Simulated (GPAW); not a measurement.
# Ti3Nb (Pm-3m) in GPAW: notebook

One crystal, Ti3Nb, is run at these levels: PBEsol; tasks: relaxation of cell and atoms.

Program: GPAW 26.7.0. These are calculated values, not measurements. Logs are shortened: lines on timing, memory, paths and dates and some standing lists are left out, and cuts for length are marked. The log counts tension as positive stress, the text compression.

**1. Starting point**

It takes space group Pm-3m (No. 221, cubic). Conventional cell: a = 4.133 Å, b = 4.133 Å, c = 4.133 Å, α = 90.00°, β = 90.00°, γ = 90.00°. Nb (site symmetry m-3m) is surrounded by 12 Ti at 2.92 Å. Ti (site symmetry 4/mmm) has 4 Nb at 2.92 Å and 8 Ti at 2.92 Å as nearest neighbours.

The cell comes from a database or a generator and needn't be the stable form of this composition.

**2. Relaxation of cell and atoms, PBEsol**

run.py

```python
from ase import Atoms
from ase.filters import FrechetCellFilter
from ase.io import write
from ase.optimize import BFGS
from gpaw import GPAW, PW, setup_paths

setup_paths.insert(0, '.')

atoms = Atoms(['Nb', 'Ti', 'Ti', 'Ti'],
              cell=[[4.133433, 0.0, 0.0],
                    [0.0, 4.133433, 0.0],
                    [0.0, 0.0, 4.133433]],
              scaled_positions=[[0.0, 0.0, 0.0],
                                [0.5, 0.5, 0.0],
                                [0.5, 0.0, 0.5],
                                [0.0, 0.5, 0.5]],
              pbc=True)

calc = GPAW(mode=PW(600),
            xc='PBEsol',
            kpts={'size': (6, 6, 6), 'gamma': True},
            occupations={'name': 'fermi-dirac', 'width': 0.05},
            nbands=45,
            convergence={'density': 1e-05, 'forces': 0.0001},
            maxiter=150,
            txt='gpaw.txt')
atoms.calc = calc
opt = BFGS(FrechetCellFilter(atoms), trajectory='relax.traj', logfile='-')
done = opt.run(fmax=0.02, steps=60)
calc.write('gs.gpw')
write('result.traj', atoms)
print('Converged:', done)
print('Cell:', atoms.cell.cellpar().round(4))
print('Volume:', round(atoms.get_volume(), 4))
print(atoms.get_scaled_positions().round(5))
```

Potentials or basis: PAW data sets generated in the run's folder for this functional, pw.

On the command line:

```console
$ gpaw-setup -f PBEsol Nb Ti
$ OMP_NUM_THREADS=1 python run.py
```

gpaw.txt:

```text
__  _  _
 | _ |_)|_||  |
 |__||  | ||/\| - 26.7.0

Input parameters:
  mode=PW(ecut=600.0),
  convergence={'density': 1e-05, 'forces': 0.0001},
  kpts=MonkhorstPack(size=(6, 6, 6), gamma=True),
  maxiter=150,
  nbands=45,
  occupations=Occupations(name='fermi-dirac', width=0.05),
  xc=XC(name='PBEsol')

Diagonalizing LCAO Hamiltonian
Converting LCAO to pw mode
    .---------.
   /|         |
  / |         |
 *  |         |
 | Ti         |
 |  .---------.
 | /  Tii    /
 |/         /
 Nb--------*

Atoms  # Å, Bohr magnetons
|   | symbol |        x |        y |        z |    initial magnetic moments |
|---|--------|----------|----------|----------|-----------------------------|
| 0 |     Nb | 0.000000 | 0.000000 | 0.000000 | ( 0.0000,  0.0000,  0.0000) |
| 1 |     Ti | 2.066717 | 2.066717 | 0.000000 | ( 0.0000,  0.0000,  0.0000) |
| 2 |     Ti | 2.066717 | 0.000000 | 2.066717 | ( 0.0000,  0.0000,  0.0000) |
| 3 |     Ti | 0.000000 | 2.066717 | 2.066717 | ( 0.0000,  0.0000,  0.0000) |

Unit cell  # Å
| periodic |        x |        y |        z |  lengths |    angles |
|----------|----------|----------|----------|----------|-----------|
|      yes | 4.133433 | 0.000000 | 0.000000 | 4.133433 | 90.000000 |
|      yes | 0.000000 | 4.133433 | 0.000000 | 4.133433 | 90.000000 |
|      yes | 0.000000 | 0.000000 | 4.133433 | 4.133433 | 90.000000 |

Number of symmetries: 48
Symmetry operations  # r_c * U_cc + t_c -> r_c
|    | kind |            matrix            |
|----|------|------------------------------|
|  0 |  E   |  1, 0, 0,  0, 1, 0,  0, 0, 1 |
|  1 |  σ   |  1, 0, 0,  0, 1, 0,  0, 0,-1 |
|  2 |  σ   |  1, 0, 0,  0, 0, 1,  0, 1, 0 |
|  3 |  C4  |  1, 0, 0,  0, 0, 1,  0,-1, 0 |
|  4 |  C4  |  1, 0, 0,  0, 0,-1,  0, 1, 0 |
|  5 |  σ   |  1, 0, 0,  0, 0,-1,  0,-1, 0 |
|  6 |  σ   |  1, 0, 0,  0,-1, 0,  0, 0, 1 |
|  7 |  C2  |  1, 0, 0,  0,-1, 0,  0, 0,-1 |
|  8 |  σ   |  0, 1, 0,  1, 0, 0,  0, 0, 1 |
|  9 |  C2  |  0, 1, 0,  1, 0, 0,  0, 0,-1 |
| 10 |  C3  |  0, 1, 0,  0, 0, 1,  1, 0, 0 |
| 11 |  S6  |  0, 1, 0,  0, 0, 1, -1, 0, 0 |
| 12 |  S6  |  0, 1, 0,  0, 0,-1,  1, 0, 0 |
| 13 |  C3  |  0, 1, 0,  0, 0,-1, -1, 0, 0 |
[... 236 lines left out ...]
Forces  # eV/Ang
|        x |        y |        z |
|----------|----------|----------|
|  0.00000 |  0.00000 |  0.00000 |  # Nb   0
|  0.00000 |  0.00000 | -0.00000 |  # Ti   1
|  0.00000 | -0.00000 |  0.00000 |  # Ti   2
| -0.00000 |  0.00000 |  0.00000 |  # Ti   3

Interpolating wave functions to new cell
    .---------.
   /|         |
  / |         |
 *  |         |
 | Ti         |
 |  .---------.
 | /  Tii    /
 |/         /
 Nb--------*

Atoms  # Å, Bohr magnetons
|   | symbol |         x |         y |         z |    initial magnetic moments |
|---|--------|-----------|-----------|-----------|-----------------------------|
| 0 |     Nb |  0.000000 |  0.000000 |  0.000000 | ( 0.0000,  0.0000,  0.0000) |
| 1 |     Ti |  2.062233 |  2.062233 | -0.000000 | ( 0.0000,  0.0000,  0.0000) |
| 2 |     Ti |  2.062233 | -0.000000 |  2.062233 | ( 0.0000,  0.0000,  0.0000) |
| 3 |     Ti | -0.000000 |  2.062233 |  2.062233 | ( 0.0000,  0.0000,  0.0000) |

Unit cell  # Å
| periodic |        x |        y |        z |  lengths |    angles |
|----------|----------|----------|----------|----------|-----------|
|      yes | 4.124467 | 0.000000 | 0.000000 | 4.124467 | 90.000000 |
|      yes | 0.000000 | 4.124467 | 0.000000 | 4.124467 | 90.000000 |
|      yes | 0.000000 | 0.000000 | 4.124467 | 4.124467 | 90.000000 |

Number of symmetries: 48
Symmetry operations  # r_c * U_cc + t_c -> r_c
|    | kind |            matrix            |
|----|------|------------------------------|
|  0 |  E   |  1, 0, 0,  0, 1, 0,  0, 0, 1 |
|  1 |  σ   |  1, 0, 0,  0, 1, 0,  0, 0,-1 |
|  2 |  σ   |  1, 0, 0,  0, 0, 1,  0, 1, 0 |
|  3 |  C4  |  1, 0, 0,  0, 0, 1,  0,-1, 0 |
|  4 |  C4  |  1, 0, 0,  0, 0,-1,  0, 1, 0 |
|  5 |  σ   |  1, 0, 0,  0, 0,-1,  0,-1, 0 |
|  6 |  σ   |  1, 0, 0,  0,-1, 0,  0, 0, 1 |
|  7 |  C2  |  1, 0, 0,  0,-1, 0,  0, 0,-1 |
|  8 |  σ   |  0, 1, 0,  1, 0, 0,  0, 0, 1 |
|  9 |  C2  |  0, 1, 0,  1, 0, 0,  0, 0,-1 |
| 10 |  C3  |  0, 1, 0,  0, 0, 1,  1, 0, 0 |
| 11 |  S6  |  0, 1, 0,  0, 0, 1, -1, 0, 0 |
| 12 |  S6  |  0, 1, 0,  0, 0,-1,  1, 0, 0 |
| 13 |  C3  |  0, 1, 0,  0, 0,-1, -1, 0, 0 |
[... 169 lines left out ...]
SCF iterations
|iter     | |      energy | eigst |  dens |force |
|---------|-|-------------|-------|-------|------|
|iter:   1| |  -32.233202 | -2.20 |       |      |
|iter:   2| |  -32.232033 | -4.06 | -2.42 |      |
|iter:   3| |  -32.228603c| -3.38 | -2.47 |      |
|iter:   4| |  -32.229202c| -4.06 | -2.85 |      |
|iter:   5| |  -32.227940c| -4.49 | -2.60 |      |
|iter:   6| |  -32.227983c| -6.12 | -3.49 |      |
|iter:   7| |  -32.227999c| -6.51 | -3.75 |      |
|iter:   8| |  -32.227999c| -8.06c| -4.64 |      |
|iter:   9| |  -32.227999c| -8.20c| -5.17c|      |
|iter:  10| |  -32.227999c| -9.07c| -5.99c|-25.76c|

Converged in 10 steps
Energy contributions relative to reference atoms: (reference = -173441.854941)

Energy contributions:
  Kinetic:          10.250756
  Coulomb:         -14.974844
  Zero:              0.042554
  External:          0.000000
  Xc:              -27.524772
  Entropy:          -0.043388
  Spinorbit:         0.000000
  ----------------------------
  Free energy:     -32.249693
  Extrapolated:    -32.227999
[... 23 lines left out ...]
|         29 |        12.145 |     0.000 |
|         30 |        12.145 |     0.000 |
|        ... |               |           |
|         44 |        20.987 |     0.000 |

No gap
No difference between direct/indirect transitions

Stress tensor  # eV/Ang^3
|         x |         y |        z |
|-----------|-----------|----------|
|  0.029770 | -0.000000 | 0.000000 |
| -0.000000 |  0.029770 | 0.000000 |
|  0.000000 |  0.000000 | 0.029770 |

Forces  # eV/Ang
|        x |        y |        z |
|----------|----------|----------|
| -0.00000 | -0.00000 | -0.00000 |  # Nb   0
|  0.00000 |  0.00000 |  0.00000 |  # Ti   1
|  0.00000 |  0.00000 |  0.00000 |  # Ti   2
|  0.00000 |  0.00000 |  0.00000 |  # Ti   3

Interpolating wave functions to new cell

         Ti
            Ti
              Ti
       Nb

Atoms  # Å, Bohr magnetons
|   | symbol |         x |        y |        z |    initial magnetic moments |
|---|--------|-----------|----------|----------|-----------------------------|
| 0 |     Nb | -0.000000 | 0.000000 | 0.000000 | ( 0.0000,  0.0000,  0.0000) |
| 1 |     Ti |  2.035173 | 2.035173 | 0.000000 | ( 0.0000,  0.0000,  0.0000) |
| 2 |     Ti |  2.035173 | 0.000000 | 2.035173 | ( 0.0000,  0.0000,  0.0000) |
| 3 |     Ti |  0.000000 | 2.035173 | 2.035173 | ( 0.0000,  0.0000,  0.0000) |

Unit cell  # Å
| periodic |        x |        y |         z |  lengths |    angles |
|----------|----------|----------|-----------|----------|-----------|
|      yes | 4.070347 | 0.000000 | -0.000000 | 4.070347 | 90.000000 |
|      yes | 0.000000 | 4.070347 | -0.000000 | 4.070347 | 90.000000 |
|      yes | 0.000000 | 0.000000 |  4.070347 | 4.070347 | 90.000000 |

Number of symmetries: 48
Symmetry operations  # r_c * U_cc + t_c -> r_c
|    | kind |            matrix            |
|----|------|------------------------------|
|  0 |  E   |  1, 0, 0,  0, 1, 0,  0, 0, 1 |
|  1 |  σ   |  1, 0, 0,  0, 1, 0,  0, 0,-1 |
|  2 |  σ   |  1, 0, 0,  0, 0, 1,  0, 1, 0 |
|  3 |  C4  |  1, 0, 0,  0, 0, 1,  0,-1, 0 |
|  4 |  C4  |  1, 0, 0,  0, 0,-1,  0, 1, 0 |
|  5 |  σ   |  1, 0, 0,  0, 0,-1,  0,-1, 0 |
|  6 |  σ   |  1, 0, 0,  0,-1, 0,  0, 0, 1 |
|  7 |  C2  |  1, 0, 0,  0,-1, 0,  0, 0,-1 |
|  8 |  σ   |  0, 1, 0,  1, 0, 0,  0, 0, 1 |
|  9 |  C2  |  0, 1, 0,  1, 0, 0,  0, 0,-1 |
| 10 |  C3  |  0, 1, 0,  0, 0, 1,  1, 0, 0 |
| 11 |  S6  |  0, 1, 0,  0, 0, 1, -1, 0, 0 |
| 12 |  S6  |  0, 1, 0,  0, 0,-1,  1, 0, 0 |
| 13 |  C3  |  0, 1, 0,  0, 0,-1, -1, 0, 0 |
[... 169 lines left out ...]
SCF iterations
|iter     | |      energy | eigst |  dens |force |
|---------|-|-------------|-------|-------|------|
|iter:   1| |  -32.427517 | -0.65 |       |      |
|iter:   2| |  -32.388991 | -2.51 | -1.64 |      |
|iter:   3| |  -32.265420 | -1.89 | -1.70 |      |
|iter:   4| |  -32.297637 | -2.62 | -2.16 |      |
|iter:   5| |  -32.254845 | -3.06 | -1.89 |      |
|iter:   6| |  -32.256411 | -4.77 | -2.74 |      |
|iter:   7| |  -32.256967c| -5.09 | -3.05 |      |
|iter:   8| |  -32.256971c| -6.56 | -3.86 |      |
|iter:   9| |  -32.256970c| -7.84c| -4.43 |      |
|iter:  10| |  -32.256970c| -8.29c| -5.21c|      |
|iter:  11| |  -32.256970c| -8.58c| -5.66c|-24.19c|

Converged in 11 steps
Energy contributions relative to reference atoms: (reference = -173441.854941)

Energy contributions:
  Kinetic:          17.505534
  Coulomb:         -20.197743
  Zero:              0.029976
  External:          0.000000
  Xc:              -29.573575
  Entropy:          -0.042325
  Spinorbit:         0.000000
  ----------------------------
  Free energy:     -32.278133
  Extrapolated:    -32.256970
[... 23 lines left out ...]
|         29 |        12.821 |     0.000 |
|         30 |        12.821 |     0.000 |
|        ... |               |           |
|         44 |        22.025 |     0.000 |

No gap
No difference between direct/indirect transitions

Stress tensor  # eV/Ang^3
|         x |         y |         z |
|-----------|-----------|-----------|
| -0.001173 | -0.000000 |  0.000000 |
| -0.000000 | -0.001173 |  0.000000 |
|  0.000000 |  0.000000 | -0.001173 |

Forces  # eV/Ang
|        x |        y |        z |
|----------|----------|----------|
|  0.00000 |  0.00000 |  0.00000 |  # Nb   0
| -0.00000 | -0.00000 |  0.00000 |  # Ti   1
| -0.00000 |  0.00000 | -0.00000 |  # Ti   2
| -0.00000 | -0.00000 | -0.00000 |  # Ti   3

# Writing to gs.gpw (mode='')
```

Wall time 98 s (1 thread of Arm Neoverse V2, shared host); peak memory 0.25 GiB.

What came out:

```
Free energy                            : -32.2781 eV
Relaxed volume                         : 16.86 Å³/atom
Relaxed cell                           : a = 4.070 Å, b = 4.070 Å, c = 4.070 Å, α = 90.00°, β = 90.00°, γ = 90.00°
Space group after relaxing (to 0.05 Å) : Pm-3m (No. 221)
Energy gained by relaxing              : 10.5 meV/atom
Ionic steps                            : 3
Pressure after relaxing                : 0.2 GPa
Band gap on the k mesh                 : none (metal or under the smearing width)
```

The path:
```
step  energy change (eV)  largest force (eV/Å)  pressure (GPa)  volume (Å³)
   1              0.0000                0.0000           -5.52        70.62
   2             -0.0129                0.0000           -4.77        70.16
   3             -0.0418                0.0000            0.19        67.44
```

Final structure:
```xyz
4
Lattice="4.0703 0.0000 0.0000 0.0000 4.0703 0.0000 0.0000 0.0000 4.0703" Properties=species:S:1:pos:R:3 pbc="T T T"
Nb    0.0000    0.0000    0.0000
Ti    2.0352    2.0352    0.0000
Ti    2.0352    0.0000    2.0352
Ti    0.0000    2.0352    2.0352
```

Caveat: the real-space grid changes only in steps as the cell moves.

**3. Relaxation of cell and atoms, PBEsol, target pressure 2 GPa, at which the enthalpy is minimised**

run.py, as its differences from that of step 2:

```diff
@@ -4,2 +4,3 @@
 from ase.optimize import BFGS
+from ase.units import GPa
 from gpaw import GPAW, PW, setup_paths
@@ -27,3 +28,3 @@
 atoms.calc = calc
-opt = BFGS(FrechetCellFilter(atoms), trajectory='relax.traj', logfile='-')
+opt = BFGS(FrechetCellFilter(atoms, scalar_pressure=2 * GPa), trajectory='relax.traj', logfile='-')
 done = opt.run(fmax=0.02, steps=60)
```

Potentials or basis: PAW data sets generated in the run's folder for this functional, pw.

On the command line:

```console
$ gpaw-setup -f PBEsol Nb Ti
$ OMP_NUM_THREADS=1 python run.py
```

Run time: 2.1 min. Hardware: 1 thread of Arm Neoverse V2, shared host; peak memory 0.25 GiB.

Results (log left out):

```
Free energy                                            : -32.2683 eV
Relaxed volume                                         : 16.64 Å³/atom
Relaxed cell                                           : a = 4.053 Å, b = 4.053 Å, c = 4.053 Å, α = 90.00°, β = 90.00°, γ = 90.00°
Space group after relaxing (to 0.05 Å)                 : Pm-3m (No. 221)
Energy change on relaxing (the enthalpy is what falls) : -8.0 meV/atom
Ionic steps                                            : 4
Pressure after relaxing                                : 2.0 GPa
Band gap on the k mesh                                 : none (metal or under the smearing width)
```

The path:
```csv
step,energy change (eV),largest force (eV/Å),pressure (GPa),volume (Å³)
1,0.0000,0.0000,-5.52,70.62
2,-0.0169,0.0000,-4.49,70.00
3,-0.0290,0.0000,2.33,66.39
4,-0.0321,0.0000,1.99,66.56
```

Final structure:
```xyz
4
Lattice="4.0526 0.0000 0.0000 0.0000 4.0526 0.0000 0.0000 0.0000 4.0526" Properties=species:S:1:pos:R:3 pbc="T T T"
Nb    0.0000    0.0000    0.0000
Ti    2.0263    2.0263    0.0000
Ti    2.0263    0.0000    2.0263
Ti    0.0000    2.0263    2.0263
```

Levels at points of the mesh, in eV from the Fermi level:
```csv
k point,band 20,band 21,band 22,band 23,band 24,band 25,band 26,band 27,band 28,band 29
"(0.00, 0.00, 0.00)",-2.80,-2.41,-2.41,-2.41,0.69,0.69,0.69,2.62,2.62,3.25
"(0.50, 0.00, 0.00)",-1.66,-1.37,-0.97,-0.97,-0.78,-0.37,-0.37,1.00,1.09,2.00
"(0.50, 0.50, 0.00)",-1.98,-0.95,-0.95,-0.72,-0.51,-0.38,-0.24,-0.19,-0.19,1.61
"(0.50, 0.50, 0.50)",-2.72,0.29,0.29,0.55,0.55,0.55,0.60,0.63,0.63,0.63
```

Caveat: the real-space grid changes only in steps as the cell moves.

(Continued in part 2 of 2.)
